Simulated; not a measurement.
# HfGe2 (Cmcm): electronic heat capacity and spin susceptibility from the density of states

These are results of DFT PBE, scalar-relativistic, plane waves, PAW, not measurements.

Settings: cutoff 420 eV, Γ-centred mesh 10×10×10 on the computed 6-atom cell, Gaussian smearing of 0.10 eV; no spin polarisation.

Relaxed cell: Cmcm, a = 3.836 Å, b = 14.978 Å, c = 3.792 Å, α = 90.00°, β = 90.00°, γ = 90.00°, 6 atoms in the primitive cell. Whether it is the stable form of this composition wasn't checked.

The density of states at the Fermi level is 1.180 states/eV in the cell of 6 atoms (2 formula units; both spins, tetrahedra on a 15×15×15 mesh).

Problem. What Sommerfeld coefficient and Pauli susceptibility does this give?

Solution. Per formula unit N(E_F) = 0.590 states/eV. γ = (π²/3) k_B² N(E_F) N_A = 2.357 mJ/(mol K²) per state/eV, so γ = 1.4 mJ/(mol K²), a mole of formula units. χ_P = μ_B² N(E_F) N_A = 3.23×10⁻⁵ emu/mol per state/eV gives 1.9×10⁻⁵ emu/mol. This is the bare band result: a measured γ of the same phase is as a rule larger by a factor 1 + λ from phonons and spin fluctuations, the spin part of χ is larger by the Stoner factor, and a measured χ also holds orbital and core terms. N(E_F) at one energy is sensitive to the mesh where the density of states has sharp peaks.

Spin-orbit coupling is left out, which matters for the bands of heavy elements.

Cost: 1 run of about 10 core-minutes, on Arm Neoverse N1 (shared hosts).